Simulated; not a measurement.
A plane-wave DFT run (scalar-relativistic PAW potentials unless the input names others): input and command.

```yaml
crystal:
  lattice:
    - [1.8194943639, 1.0504855607, 6.0983059264]
    - [-1.8194943639, 1.0504855607, 6.0983059264]
    - [0.0, -2.1009711217, 6.0983059263]
  atoms:
    - { symbol: Ni, position: [0.0, 0.0, 0.0], spin: 1.7 }
    - { symbol: Br, position: [0.2558743908, 0.2558743908, 0.2558743908], spin: 0.19 }
    - { symbol: Br, position: [0.7441256092, 0.7441256092, 0.7441256092], spin: 0.19 }
basis:
  ecutwfc: 500
kpoints:
  mp_grid: { grid: [9, 9, 9] }
hamiltonian:
  xc: r2scan
scf:
  occupations: { method: fermi_dirac, width: 0.3 }
  n_extra_bands: 0
  max_iter: 50
output:
  forces: true
  eigenvalues: true
  stress: true
magnetization:
  spin_polarized: true
```

```bash
dft run input.yaml --threads 1 --pin off --max-ram 2560MiB --backend cpu --events-out ev --progress --plain --runs-dir out
```

**Question.** Will this input run?

**Answer.** The program refuses it, because of too few bands (scf.n_extra_bands: not typed → 0). Also changed, but not at fault: scf.occupations: {"method": "gaussian", "width": 0.02} → {"method": "fermi_dirac", "width": 0.3}. With the sound run's settings it is accepted.

Abridged log:
```
Error: inconsistent input (scf.n_extra_bands): n_bands = 16 cannot host the net starting moment |Σ_I m_I| = 2.0800 μB: with N_el = 32 the majority spin channel must hold (N_el + |M|)/2 = 17.0400 electrons at no more than one per band — at least 18 bands (16 bands cap the reachable moment at 2·n_bands − N_el = 0.0000 μB); raise scf.n_extra_bands until at least 18 bands are solved (omitted, it auto-derives to 24)
```